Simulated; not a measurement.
# Rb2O: frozen-core PAW against all-electron methods

```yaml
crystal:
  lattice:
    - [0.00000, 3.37000, 3.37000]
    - [3.37000, 0.00000, 3.37000]
    - [3.37000, 3.37000, 0.00000]
  atoms:
    - { symbol: Rb, position: [0.25000, 0.25000, 0.25000] }
    - { symbol: Rb, position: [0.75000, 0.75000, 0.75000] }
    - { symbol: O, position: [0.00000, 0.00000, 0.00000] }
```

Atom numbers follow the list: Rb1, Rb2, O3.

The cell is COD entry 9009067, as deposited and not checked against the literature; nothing was relaxed.

Methods: DFT, PBE, PAW with the program's default frozen-core files, scalar-relativistic; DFT, PBE, all-electron LAPW, scalar-relativistic.

For PAW: a Γ-centred 7×7×7 k mesh, Fermi–Dirac smearing of 0.03 eV, cutoff 420 eV, no spin polarisation. LAPW targets a basis error of 1 meV/atom. The runs share mesh, smearing and spin set-up. Plane-wave (PAW) pressures include the program's estimate of the Pulay term.

Stress and pressure are positive in compression.

Levels count from the top of the valence band.

PAW results:

| quantity | PAW |
| --- | --- |
| pressure (GPa) | 1.48 |
| band gap (eV) | 1.500 |
| highest filled level at X (eV) | 0.000 |
| lowest empty level at X (eV) | 2.714 |
| highest filled level at Γ (eV) | -0.668 |
| lowest empty level at Γ (eV) | 1.500 |
| highest filled level at L (eV) | -0.274 |
| lowest empty level at L (eV) | 3.495 |

Q: What does LAPW (all electrons) give for the same quantities?

A: 
| quantity | LAPW |
| --- | --- |
| pressure (GPa) | 1.48 |
| band gap (eV) | 1.501 |
| highest filled level at X (eV) | 0.000 |
| lowest empty level at X (eV) | 2.715 |
| highest filled level at Γ (eV) | -0.668 |
| lowest empty level at Γ (eV) | 1.501 |
| highest filled level at L (eV) | -0.274 |
| lowest empty level at L (eV) | 3.496 |

Timing: of two timed runs behind this (inputs of 3 atoms), the shorter took 9.9 s of wall time and the longer 11 s, on one thread (processor not recorded). Launch command: `dft run input.yaml --threads 1 --pin off --max-ram 3072MiB --backend cpu --events-out ev --progress --plain --runs-dir out`. The program was a development build.
